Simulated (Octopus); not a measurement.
Runs of Octopus 16.4 on SiC (Moissanite 3C). The structure is cubic, space group F-43m (No. 216). The conventional cell has a = 4.358 Å, b = 4.358 Å, c = 4.358 Å, α = 90.00°, β = 90.00°, γ = 90.00°. Around Si (site symmetry -43m) lie 4 C at 1.89 Å. Around C (site symmetry -43m) lie 4 Si at 1.89 Å. 

```csv
task,level,potentials or basis,spin,U,cell,k mesh,smearing,eigensolver,k-point symmetries used,extraStates,grid spacing,other keys,mesh quality,gap on the mesh (eV),moment (μB),largest force (eV/Å)
density of states,LDA,"pseudodojo_pbesol (PseudoDojo 0.4, PBEsol)","collinear, ferromagnetic start",-,cell strained at random at fixed volume,5 × 5 × 5,marzari-vanderbilt 0.1 eV,chebyshev_filter,yes,13,0.153 × 0.153 × 0.154 Å,-,coarse,1.57,0.00,0.21
electron localisation function,r2SCAN,sg15 (PBE),off,-,volume scaled by 0.8,7 × 7 × 7,fixed,rmmdiis,yes,5,0.151 Å,-,not flagged,1.89,-,-
electron localisation function,BLYP+D3(BJ),hgh_lda (LDA),off,-,volume scaled by 1.04,7 × 7 × 7,fermi-dirac 0.05 eV,chebyshev_filter,yes,6,0.149 Å,DerivativesOrder = 8,not flagged,(a),-,-
band structure,BP86,"pseudodojo_lda (PseudoDojo 0.4, LDA)",off,-,cell strained at random at fixed volume,7 × 7 × 7,fermi-dirac 0.05 eV,chebyshev_filter,yes,6,0.149 × 0.152 × 0.153 Å,-,not flagged,1.64,-,0.28
density of states,BLYP+U,"pseudodojo_pbe (PseudoDojo 0.5, PBE)","collinear, ferromagnetic start",U and intersite V computed self-consistently by ACBN0 on all atomic orbitals,as given,4 × 4 × 4,fermi-dirac 0.1 eV,chebyshev_filter,no,13,0.154 Å,-,coarse,2.70,0.00,-
```

Task: Fill in the values left out.

Result: (a) 2.09.

Caveats: some runs use coarse meshes; the potentials were made for another functional, which shifts forces and pressure; an odd mesh through Γ misses points on the zone boundary, where band edges often lie (some runs); the DOS is broadened by Lorentzians of 0.1 eV, whose tails reach into gaps (some runs); this is an older set of potentials, less accurate than current ones (some runs); the mesh misses the band edges, which the band path finds closer together (some runs); ACBN0's U hangs on the orbitals chosen and wasn't checked against another program (some runs); forces with intersite V aren't implemented (some runs).

Runs at the PBE level aren't shown here.

Run times: 5 timed runs behind this (inputs of 2 atoms) took 33 s to 13 min of wall time each (median 9.7 min), on one thread of Arm Neoverse V2. Of these: BP86 band structure, 13 min. The hosts were shared with other jobs.
